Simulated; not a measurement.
# Field gradients of ZnCr₂Se₄ from run to run

Cell of run 1: a structure deposited in the COD.

Space group Fd-3m:1 (No. 227); a = 10.4400 Å.

| site | Wyckoff | site symmetry | x | y | z |
| --- | --- | --- | --- | --- | --- |
| Zn | 8a | -43m | 0.5000 | 0.5000 | 0.0000 |
| Cr | 16d | .-3m | 0.1250 | 0.1250 | 0.6250 |
| Se | 32e | .3m | 0.8849 | 0.8849 | 0.3849 |

One atom of each set is listed; the run and its k-mesh use a cell of 14 atoms with edges of 7.38, 7.38, 7.38 Å.

Relaxed positions (PBE, cell held):

Zn (0.5000, 0.5000, 0.0000)
Cr (0.1250, 0.1250, 0.6250)
Se (0.8849, 0.8849, 0.3849)

All runs are DFT with the program (plane waves and PAW, scalar-relativistic unless spin–orbit coupling is named, Γ-centred meshes, Fermi–Dirac smearing where given) in this cell. Start moments of run 1 as typed (μB): 3 on each Cr, none on the rest.

Run 1: PBE, parallel start moments, atoms as given; 420 eV, 8×8×8 k-points, smearing 0.05 eV.
Run 2: r2SCAN, parallel start moments, at the relaxed atoms; 500 eV, 8×8×8 k-points, smearing 0.05 eV.
Run 3: LDA, parallel start moments, at the relaxed atoms; 420 eV, 8×8×8 k-points, smearing 0.05 eV.

```tsv
run	Cr V_zz (η)	Se V_zz (η)	absolute moment (μB)
1	-1.08 (0.00)	7.53 (0.00)	13.4
2	?	?	?
3	-1.08 (0.00)	7.56 (0.00)	13.2
```

V_zz in 10²¹ V/m²; 2 of the 3 sets of like atoms are followed.

Problem. Estimate the row of run 2.

Solution. Cr: -0.92 (0.00); Se: 7.20 (0.00); absolute moment (μB): 14.0. It lies nearest to run 1, from whose tensors on these sites it differs by 0.33 at most (largest principal value of the difference, on Se).

Semilocal functionals can leave a metal where correlation in the d or f shell opens a gap in the real compound, and that would change the values at and beside Cr. The magnetic order is the one that the run reached from its start moments, not necessarily the measured one. For runs 1, 2, 3: All moments are parallel here, as the start or the cell imposes; many such compounds order antiparallel, where fields and spin densities carried over to other atoms largely cancel. In run 2 the program didn't check the stability of the electronic state in full, so a lower one may lie near. In runs 1, 3 there is no gap above 0.1 eV, so the gradients can move by 10 % or more with the k-mesh.

Timing: 3 timed runs behind this (inputs of 14 atoms) needed 59 to 95 s of wall time each, on 4 threads of Intel Xeon Platinum 8488C (Sapphire Rapids). Launch command: `dft run input.yaml --threads 4 --pin off --max-ram 8192MiB --backend cpu --events-out ev --progress --plain --runs-dir out`. The hosts were shared, and the program was a development build.
